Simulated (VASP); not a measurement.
Si2N2O:

```
Si N O
1.0
     4.46402   -2.75968    0.00000
     4.46402    2.75968    0.00000
     0.00000    0.00000    4.86697
Si N O
4 4 2
Cartesian
  1.5783 0.8317 1.3190
  7.3498 -0.8317 3.7525
  1.5783 -0.8317 3.7525
  7.3498 0.8317 1.3190
  1.9508 0.6845 2.9982
  6.9773 -0.6845 0.5648
  1.9508 -0.6845 0.5648
  6.9773 0.6845 2.9982
  4.4640 -1.5956 1.0639
  4.4640 1.5956 3.4974
```

The cell comes from a database or a generator and needn't be the stable form of this composition.

Base run:

* Program: VASP 6.6.1
* Functional: r2SCAN
* Potentials or basis: VASP PAW PBE potentials, release 64 (Si, N, O)
* Cutoff: 520 eV
* k mesh: 4 × 4 × 4
* Occupations: gaussian, width 0.02 eV
* Spin: no spin polarisation

Its results: band gap on the k mesh 5.56 eV, direct; pressure -2.4 GPa; largest force 0.142 eV/Å.

Q: The run is repeated on the same cell with these changes: functional from r2SCAN to PBEsol; further incar settings from ALGO = Normal; EDIFF = 1e-07 to ALGO = Fast; EDIFF = 1e-07. What comes out?

A: Band gap on the k mesh 4.94 eV, direct; pressure 0.1 GPa; largest force 0.007 eV/Å.

Caveats: the PAW data sets were made with another functional, which shifts forces and pressure a little.

Wall-clock times with 10 atoms in the input: PBEsol band structure, 4.5 min; r2SCAN band structure, 17 min. They ran on one MPI rank of AMD EPYC 9R45 (Zen 5). Launch command: `mpirun -np 1 vasp_std > vasp.out`. Each time covers all that its run computed. The hosts were shared, so the times are rough.
